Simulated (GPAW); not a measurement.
TiSe:

```xyz
4
Lattice="3.5590 0.0000 0.0000 -1.7795 3.0822 0.0000 0.0000 0.0000 6.2200" Properties=species:S:1:pos:R:3 pbc="T T T"
Se    1.7795    1.0274    4.6650
Se    0.0000    2.0548    1.5550
Ti    0.0000    0.0000    3.1100
Ti    0.0000    0.0000    0.0000
```

* Program: GPAW 26.7.0
* Task: relaxation of cell and atoms
* Functional: PBEsol
* Potentials or basis: PAW data sets generated in the run's folder for this functional
* Cutoff: 600 eV
* Basis: pw
* k mesh: 6 × 6 × 3
* Occupations: fermi-dirac, width 0.05 eV
* Spin: no spin polarisation

At the start: pressure -0.8 GPa; volume 17.06 Å³/atom.

Problem. How do energy, volume and symmetry change on relaxing?

Solution. Over 8 steps the energy falls by 61.8 meV/atom and the volume is 16.50 Å³/atom (-3.3 %); space group P6_3/mmc (No. 194, to 0.05 Å).

Step by step:
```tsv
step	energy change (eV)	largest force (eV/Å)	pressure (GPa)	volume (Å³)
1	0.0000	0.0000	-0.78	68.23
2	-0.0080	0.0000	-0.75	68.17
3	-0.2116	0.0000	-0.16	66.69
4	-0.2147	0.0000	0.77	65.28
5	-0.2465	0.0000	0.17	66.03
6	-0.2469	0.0000	0.19	65.96
7	-0.2470	0.0000	0.17	65.97
8	-0.2471	0.0000	0.10	66.00
```

Final structure:
```
Se Ti
1.0
     3.36319    0.00000    0.00000
    -1.68160    2.91261    0.00000
     0.00000    0.00000    6.73737
Se Ti
2 2
Direct
  0.66667 0.33333 0.75000
  0.33333 0.66667 0.25000
  0.00000 0.00000 0.50000
  0.00000 0.00000 0.00000
```

Caveat: the real-space grid changes only in steps as the cell moves.

Timing: the PBEsol cell relaxation behind this (4 atoms in its input) took 3.1 min (wall time) on one thread of Arm Neoverse V1. The host was shared with other jobs, which can slow a run.
